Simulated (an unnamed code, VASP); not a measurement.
## Mn: VASP beside the unnamed code

```
CELL_PARAMETERS angstrom
2.47915 0.00000 0.00000
-1.23958 2.14701 0.00000
0.00000 0.00000 4.02536
ATOMIC_POSITIONS crystal
Mn 0.33333 0.66667 0.25000
Mn 0.66667 0.33333 0.75000
```

Alike in both runs: functional PBE; k mesh 12 × 12 × 6; occupations gaussian, width 0.1 eV; no spin polarisation.

The unnamed code relaxed the structure, and its values are those at the end. VASP's run is a single point on that final structure, the one shown.

|  | VASP | unnamed code |
| --- | --- | --- |
| version | VASP 6.6.1 | unnamed code |
| potentials or method | VASP PAW PBE potentials, release 64 (Mn_pv) | scalar-relativistic, plane waves, PAW |
| plane-wave cutoff (eV) | 520 | 420 |
| valence electrons in the cell | 26 | 30 |

|  | VASP | unnamed code | unnamed code less VASP |
| --- | --- | --- | --- |
| gap on the k mesh at the Fermi level (eV) | none | none | - |
| pressure (GPa) | -0.2 | 0.0 | +0.17 |

A gap of «none» marks a metal or a gap that the smearing closes. The functional is the same, so the differences come from potentials, cutoffs and numerics. The two sets of potentials don't hold the same shells in valence.

Caveats: the run has no spin polarisation. Spin polarisation is off, so any magnetic state and its effect on volume and gap are missing.

Cost of the runs:

|  | VASP | unnamed code |
| --- | --- | --- |
| wall time | not given | 11 s |
| run on | 1 core | 1 thread |
| processor | AMD EPYC 9R45 (Zen 5) | Arm Neoverse V2 |
| launch command | `mpirun -np 1 vasp_std > vasp.out` | `dft run input.yaml --threads 1 --pin off --max-ram 2560MiB --backend cpu --events-out ev --progress --plain --runs-dir out` |

Each time is that of a single run on a shared host, so it is rough. The unnamed code's time covers its whole relaxation, of 6 steps. The unnamed code was a development build. These times show the scale of the cost.
